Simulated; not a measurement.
## In on a Si site in Si

Method: DFT PBE, scalar-relativistic, plane waves, PAW. (420 eV cutoff, 2×2×2 k-mesh, Gaussian smearing of 0.01 eV, collinear spin in charge 0 alone)

Host crystal, relaxed:

```
Si
1.0
     0.00000    2.73505    2.73505
     2.73505    0.00000    2.73505
     2.73505    2.73505    0.00000
Si
2
Direct
  0.75000 0.75000 0.75000
  0.50000 0.50000 0.50000
```

Supercell of 54 atoms, rows in host cell vectors: 3 0 -3; 0 0 -3; 0 3 -3. Atoms relax at the host's cell from a start displaced at random by 0.06 Å near the defect, so other minima may exist. The cell is small, so energies carry finite-size errors of tenths of an eV. The host's Kohn–Sham gap is 0.61 eV. Atoms are taken from and returned to the elements' standard states. Charged cells are corrected for image charges with the computed static dielectric tensor (mean 13.0) and aligned with the host's potential at far atoms (alignment terms reach 0.14 eV; the program doubts the alignment in some charges, where it is up to 0.14 eV). No band-filling term is added, and the Fermi level counts from the host's valence band top.

Defect: In on a Si site set at (0.750, 0.750, 0.750) of the host cell. Before relaxation its nearest neighbours are 4 Si at 2.37 Å.

| charge | E_f at the valence band top (eV) | over the neutral state (eV) | moment (μB) | largest move (Å) | atoms near the site |
| --- | --- | --- | --- | --- | --- |
| 0 | 1.54 | 0.00 | 0.25 | 0.17 | 3 Si at 2.52 Å, 1 Si at 2.54 Å |
| -1 | 1.89 | 0.35 | 0.00 | 0.14 | 4 Si at 2.50 Å |

Among the charges computed the stable one is 0 at the valence band top, changing to -1 at 0.35 eV. In charge 0 the cell has partly filled bands: a level of the defect may be part filled, the carrier may sit in the host's bands, or levels may cross between the k points, so transitions that involve it are doubtful. Fractional moments come from partly filled bands of the small cell.

Cost: 3 runs of about 88 core-minutes in all, on Intel Xeon Platinum 8375C (Ice Lake) (shared hosts).